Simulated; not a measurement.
Crystal: ZrGa3.

```
Zr Ga
1.0
    -1.98550    1.98550    4.36450
     1.98550   -1.98550    4.36450
     1.98550    1.98550   -4.36450
Zr Ga
1 3
Direct
  0.00000 0.00000 0.00000
  0.25000 0.75000 0.50000
  0.75000 0.25000 0.50000
  0.50000 0.50000 0.00000
```

* Program: an electronic-structure code
* Task: relaxation of cell and atoms
* Functional: BLYP
* Potentials or basis: built-in PAW
* Cutoff: 420 eV (not typed: the program's choice for these potentials)
* k mesh: 9 × 9 × 9
* Occupations: fermi-dirac, width 0.05 eV
* Spin: no spin polarisation

At the start: volume 17.21 Å³/atom.

**Question.** Where does the relaxation end?

**Answer.** It ends after 8 steps and the volume is 18.74 Å³/atom (+8.9 %); space group I4/mmm (No. 139, to 0.05 Å).

The path:
```csv
step,energy change (eV),largest force (eV/Å),volume (Å³)
1,0.0000,0.0000,68.82
2,-0.2048,0.0000,73.89
3,-0.2307,0.0000,74.84
4,-0.2339,0.0000,74.97
5,-0.2340,0.0000,74.90
6,-0.2362,0.0000,74.90
7,-0.2362,0.0000,74.95
8,-0.2362,0.0000,74.95
```

Final structure:
```
Zr Ga
1.0
    -1.99220    1.99220    4.72085
     1.99220   -1.99220    4.72085
     1.99220    1.99220   -4.72085
Zr Ga
1 3
Direct
  0.00000 0.00000 0.00000
  0.25000 0.75000 0.50000
  0.75000 0.25000 0.50000
  0.50000 0.50000 0.00000
```

Caveat: the plane-wave basis is chosen anew once the cell has moved, so the energies of steps on either side of that aren't comparable; the PAW data sets come from PBE, with cores solved anew for the run's functional, which leaves a small shift of forces and pressure.

Timing: the BLYP cell relaxation behind this (4 atoms in its input) took 50 s of wall time on 2 threads of Arm Neoverse V2, with a peak memory of 0.49 GiB. The command was `dft run input.yaml --threads 2 --pin off --max-ram 5632MiB --backend cpu --events-out ev --progress --plain --runs-dir out`. The host was shared with other jobs. The program was a development build.
